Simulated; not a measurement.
This input for EuFe₂As₂ was spoiled on purpose:

```yaml
crystal:
  lattice:
    - [-3.160630686889e-16, 2.8101290115, 5.3693820836]
    - [2.8101290115, -1.580315305873e-16, 5.3693820836]
    - [2.8101290115, 2.8101290115, 4.127200657408e-24]
  atoms:
    - { symbol: Eu, position: [0.0, 0.0, 0.0], spin: 7.0, spin_axis: [0.0, 0.0, 1.0] }
    - { symbol: Fe, position: [0.75, 0.75, 0.75], spin: 2.5, spin_axis: [0.0, 0.0, -1.0] }
    - { symbol: Fe, position: [0.25, 0.25, 0.25], spin: 2.5, spin_axis: [0.0, 0.0, -1.0] }
    - { symbol: As, position: [0.3596750697, 0.3596750697, 0.6403249303] }
    - { symbol: As, position: [0.6403249303, 0.6403249303, 0.3596750697] }
basis:
  ecutwfc: 420
  ecutrho_ratio: 4
kpoints:
  mp_grid: { grid: [8, 8, 8] }
hamiltonian:
  xc: pbe
scf:
  max_iter: 75
output:
  forces: true
  stress: true
magnetization:
  noncollinear: true
  spin_orbit: true
```

Launched as:
```sh
dft run input.yaml --threads 4 --pin off --max-ram 7168MiB --backend cpu --events-out ev --progress --plain --runs-dir out
```

Q: What is wrong with it?

A: No occupation method. Against the sound input: scf.occupations: {"method": "gaussian", "width": 0.05} → null (the cap on iterations is only a precaution).

What the program printed:

```
Error: YAML parse error: `scf.occupations.method` is required: fixed only where the cell keeps a band gap throughout the run, explicit beside scf.occupations.values (under evaluate: without them), else a smearing such as fermi_dirac (scf.occupations.width is optional; its entry in the input reference gives the default)
```

The input was refused before any iteration. Run time: 0.02 s on 4 threads of Intel(R) Xeon(R) 6975P-C (Granite Rapids), on a shared host, peak memory 0.025 GiB. The run before the change (PBE with spin–orbit coupling, 420 eV, 8×8×8 mesh) gave:

| run | P (GPa) | gap on the mesh (eV) | cell moment (μB) | largest force component (eV/Å) |
| --- | --- | --- | --- | --- |
| sound | -0.1 | metal | 6.82 | 0.001 |

The two runs also differ in their start: the sound one had the moments 6.92, -0.05, -0.05, 0.00, 0.00 μB typed, and went on from the state of an earlier run.

The chain of runs began from a cell as deposited in COD, expanded in volume. The relaxation changed the space group from Fmmm to I4/mmm (read at 0.02 Å), so the results may not describe the measured structure. The database's entry of this formula in the relaxed cell's space group, I4/mmm, not the entry of the start, has axes of 3.906 × 3.906 × 12.125 Å and 18.50 Å³/atom (2008), the relaxed one 3.974 × 3.974 × 10.739 Å and 16.96.

Of that run: Without a U the 4f levels of Eu lie too near the Fermi level, so their share of the states there, and what hangs on it, is overstated.

On the Eu 4f shell the spin moment is 6.64 μB and the orbital moment 0.26 μB, opposed to it, 6.38 μB net (projected on atomic orbitals, along the moments' axis).
